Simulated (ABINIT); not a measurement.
# Ba (Im-3m) in ABINIT: a series of runs, part 2 of 2

ABINIT 10.8.3 (patched build).

### Step 5. Equation of state, WC

The input, run.abi:

```
# Datasets: one volume each
ndtset 7
getwfk -1
scalecart1 3*0.9795861087
scalecart2 3*0.9864848297
scalecart3 3*0.9932883884
scalecart4 3*1.0000000000
scalecart5 3*1.0066227096
scalecart6 3*1.0131594038
scalecart7 3*1.0196128224

# Pseudopotentials
pp_dirpath "./"
pseudos "Ba.GGA_PBE-JTH.xml"

# Structure
acell 3*1.0 Angstrom
rprim
    -2.5065000000     2.5065000000     2.5065000000
     2.5065000000    -2.5065000000     2.5065000000
     2.5065000000     2.5065000000    -2.5065000000
ntypat 1
znucl 56
natom 1
typat 1
xred
     0.0000000000     0.0000000000     0.0000000000

# Plane-wave basis
ecut 18.0
pawecutdg 36.0
pawxcdev 0

# k points
kptopt 1
ngkpt 8 8 8
nshiftk 1
shiftk 0.0 0.0 0.0

# Exchange and correlation
ixc 23

# Bands and occupations
nband 9
occopt 3
tsmear 0.00183747

# SCF cycle
nstep 100
tolvrs 1.0e-9

# Output
iomode 3
prtwf 1
prtden 0
prteig 0
prtebands 0
```

Potentials or basis: JTH PAW PBE v2.0.

On the command line:

```
$ abinit run.abi > log 2>&1
```

run.abo:

```text
.Version 10.8.3 of ABINIT
 DATASET    1 : space group Im -3 m (#229); Bravais cI (body-center cubic)
================================================================================
 Values of the parameters that define the memory need for DATASET  1.
     intxc =       0    ionmov =       0      iscf =      17    lmnmax =      18
     lnmax =       6     mgfft =      32  mpssoang =       3    mqgrid =    3001
     natom =       1  nloc_mem =       2    nspden =       1   nspinor =       1
    nsppol =       1      nsym =      48    n1xccc =       1    ntypat =       1
    occopt =       3   xclevel =       2
       mpw =        1475          nfft =       32768          nkpt =          29
 PAW method is used; the additional fine FFT grid is defined by:
   mgfftf=        45    nfftf =     91125
================================================================================
================================================================================
[... 71 lines left out ...]
 DATASET    7 : space group Im -3 m (#229); Bravais cI (body-center cubic)
================================================================================
 Values of the parameters that define the memory need for DATASET  7.
     intxc =       0    ionmov =       0      iscf =      17    lmnmax =      18
     lnmax =       6     mgfft =      32  mpssoang =       3    mqgrid =    3001
     natom =       1  nloc_mem =       2    nspden =       1   nspinor =       1
    nsppol =       1      nsym =      48    n1xccc =       1    ntypat =       1
    occopt =       3   xclevel =       2
       mpw =        1665          nfft =       32768          nkpt =          29
 PAW method is used; the additional fine FFT grid is defined by:
   mgfftf=        48    nfftf =    110592
================================================================================
================================================================================

--------------------------------------------------------------------------------
------------- Echo of variables that govern the present computation ------------
--------------------------------------------------------------------------------
 -outvars: echo values of preprocessed input variables --------
            acell      1.8897261259E+00  1.8897261259E+00  1.8897261259E+00 Bohr
              amu      1.37327000E+02
             ecut      1.80000000E+01 Hartree
           getwfk          -1
              ixc          23
           jdtset        1    2    3    4    5    6    7
[... 112 lines left out ...]
 Compensation charge density is not taken into account in XC energy/potential

   6.16863851E+02                                ecore*ucvol(ha*bohr**3)
--------------------------------------------------------------------------------

================================================================================

--- !BeginCycle
iteration_state: {dtset: 1, }
solver: {iscf: 17, nstep: 100, nline: 4, wfoptalg: 10, }
tolerances: {tolvrs: 1.00E-09, }
...
[... 1176 lines left out ...]
-Cartesian components of stress tensor (GPa)         [Pressure= -1.1449E+00 GPa]
- sigma(1 1)=  1.14494736E+00  sigma(3 2)=  0.00000000E+00
- sigma(2 2)=  1.14494736E+00  sigma(3 1)=  0.00000000E+00
- sigma(3 3)=  1.14494736E+00  sigma(2 1)=  0.00000000E+00

== END DATASET(S) ==============================================================
================================================================================

 -outvars: echo values of variables after computation  --------
            acell      1.8897261259E+00  1.8897261259E+00  1.8897261259E+00 Bohr
           etotal1    -2.5857046885E+01
           etotal2    -2.5856956908E+01
           etotal3    -2.5856820768E+01
           etotal4    -2.5856657257E+01
           etotal5    -2.5856430918E+01
           etotal6    -2.5856164700E+01
           etotal7    -2.5855856181E+01
            fcart1    -0.0000000000E+00 -0.0000000000E+00 -0.0000000000E+00
            fcart2    -0.0000000000E+00 -0.0000000000E+00 -0.0000000000E+00
            fcart3    -0.0000000000E+00 -0.0000000000E+00 -0.0000000000E+00
            fcart4    -0.0000000000E+00 -0.0000000000E+00 -0.0000000000E+00
            fcart5    -0.0000000000E+00 -0.0000000000E+00 -0.0000000000E+00
            fcart6    -0.0000000000E+00 -0.0000000000E+00 -0.0000000000E+00
            fcart7    -0.0000000000E+00 -0.0000000000E+00 -0.0000000000E+00
            rprim1    -2.4553325815E+00  2.4553325815E+00  2.4553325815E+00
                       2.4553325815E+00 -2.4553325815E+00  2.4553325815E+00
                       2.4553325815E+00  2.4553325815E+00 -2.4553325815E+00
[... 17 lines left out ...]
                       2.5556595393E+00  2.5556595393E+00 -2.5556595393E+00
           strten1     7.6858355779E-06  7.6858355779E-06  7.6858355779E-06
                       0.0000000000E+00  0.0000000000E+00  0.0000000000E+00
           strten2     1.3845057480E-05  1.3845057480E-05  1.3845057480E-05
                       0.0000000000E+00  0.0000000000E+00  0.0000000000E+00
           strten3     1.8931867726E-05  1.8931867726E-05  1.8931867726E-05
                       0.0000000000E+00  0.0000000000E+00  0.0000000000E+00
           strten4     2.4066175033E-05  2.4066175033E-05  2.4066175033E-05
                       0.0000000000E+00  0.0000000000E+00  0.0000000000E+00
           strten5     2.9353591159E-05  2.9353591159E-05  2.9353591159E-05
                       0.0000000000E+00  0.0000000000E+00  0.0000000000E+00
           strten6     3.4163000814E-05  3.4163000814E-05  3.4163000814E-05
                       0.0000000000E+00  0.0000000000E+00  0.0000000000E+00
           strten7     3.8915969754E-05  3.8915969754E-05  3.8915969754E-05
                       0.0000000000E+00  0.0000000000E+00  0.0000000000E+00
 Calculation completed.
```

What came out:

- Equilibrium volume: 56.17 Å³/atom (rough: see the caveat)
- Bulk modulus: 3.2 GPa (rough)

Energy against volume, from the lowest point:
| volume (Å³/atom) | energy (meV/atom) |
| --- | --- |
| 59.209 | 0.00 |
| 60.469 | 2.45 |
| 61.729 | 6.15 |
| 62.989 | 10.60 |
| 64.249 | 16.76 |
| 65.508 | 24.01 |
| 66.768 | 32.40 |

Caveat: this set's barium file shifts pressures by 1.5 GPa and gaps by 0.1 eV against other sets; pressures at fixed basis lie under the slope of the energies; the fit is doubtful: noisy points or a state that changes with volume; the minimum lies near or beyond the end of the volumes run; the PAW data sets were made with another functional, which shifts forces and pressure a little. The run has no spin-orbit coupling, so splittings on Ba are missing.
